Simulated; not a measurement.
ScF3 (R32), axial (c/a) deformation path

All numbers below come from an electronic-structure code, DFT r2SCAN, scalar-relativistic, plane waves, PAW. The runs took a 500 eV cutoff, a Γ-centred 6×6×6 mesh and Gaussian smearing (0.05 eV). No spin polarisation. Energies are free energies at this smearing, counted from the undisturbed cell; pressure is positive in compression.

Reference structure (as given, not relaxed at this level; it stands at -19.7 GPa, and it needn't be the usual structure):

```xyz
4
Lattice="2.8334 1.6359 2.3393 -2.8334 1.6359 2.3393 0.0000 -3.2717 2.3393" Properties=species:S:1:pos:R:3 pbc="T T T"
Sc    0.0000    0.0000    0.0000
F     0.6375   -1.1042    3.5089
F     0.6375    1.1042    3.5089
F    -1.2750    0.0000    3.5089
```

At fixed volume and fractional coordinates, lengths along (0.000, 0.000, 1.000) are scaled against those across it; ρ is that ratio over its starting value. At -20 GPa the given cell is far from its own equilibrium, so these figures belong to a strongly strained crystal.

```tsv
ρ	ΔE (meV/atom)
0.800	295.8
0.850	208.9
0.920	99.5
0.960	46.0
1.000	0.0
1.050	-46.4
1.100	-80.3
1.200	-110.5
1.300	-92.5
```

**Question.** Predict the gap on the mesh (eV) at each point.

**Answer.**
```
    ρ  gap on the mesh (eV)
0.800                  1.17
0.850                  1.45
0.920                  1.85
0.960                  2.07
1.000                  2.27
1.050                  2.47
1.100                  2.62
1.200                  2.75
1.300                  2.76
```

Time and hardware: 9 of the runs behind this (r2SCAN single point; inputs of 4 atoms) took 8.3 to 11 s of wall time each (median 8.8 s), on one thread of Arm Neoverse V2. Launch command: `dft run input.yaml --threads 1 --pin off --max-ram 2560MiB --backend cpu --events-out ev --progress --plain --runs-dir out`. The hosts were shared, and the program was a development build.
